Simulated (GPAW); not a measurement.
The system is Ag.

```
Ag
1.0
     0.00000    2.04275    2.04275
     2.04275    0.00000    2.04275
     2.04275    2.04275    0.00000
Ag
1
Direct
  0.00000 0.00000 0.00000
```

- Program: GPAW 26.7.0
- Task: relaxation of cell and atoms
- Functional: PBEsol
- Dispersion: D3(BJ)
- Potentials or basis: PAW data sets generated in the run's folder for this functional
- Cutoff: 600 eV
- Basis: pw
- k mesh: 11 × 11 × 11
- Occupations: fermi-dirac, width 0.05 eV
- Spin: no spin polarisation

At the start: pressure -8.1 GPa; volume 17.05 Å³/atom.

How do energy, volume and symmetry change on relaxing?

Over 4 steps the energy falls by 31.9 meV/atom and the volume is 15.91 Å³/atom (-6.7 %); space group Fm-3m (No. 225, to 0.05 Å).

Step by step:
```tsv
step	energy change (eV)	largest force (eV/Å)	pressure (GPa)	volume (Å³)
1	0.0000	0.0000	-8.11	17.05
2	-0.0244	0.0000	-4.23	16.43
3	-0.0318	0.0000	0.69	15.83
4	-0.0319	0.0000	-0.04	15.91
```

Final structure:
```yaml
crystal:
  lattice:
    - [0.00000, 1.99607, 1.99607]
    - [1.99607, 0.00000, 1.99607]
    - [1.99607, 1.99607, 0.00000]
  atoms:
    - { symbol: Ag, position: [0.00000, 0.00000, 0.00000] }
```

Caveat: the real-space grid changes only in steps as the cell moves; pairwise dispersion overbinds metals, which lowers pressure and volume.

The PBEsol+D3(BJ) cell relaxation behind this took 36 s of wall time on one thread of Arm Neoverse V2. The host was shared with other jobs, which can slow a run.
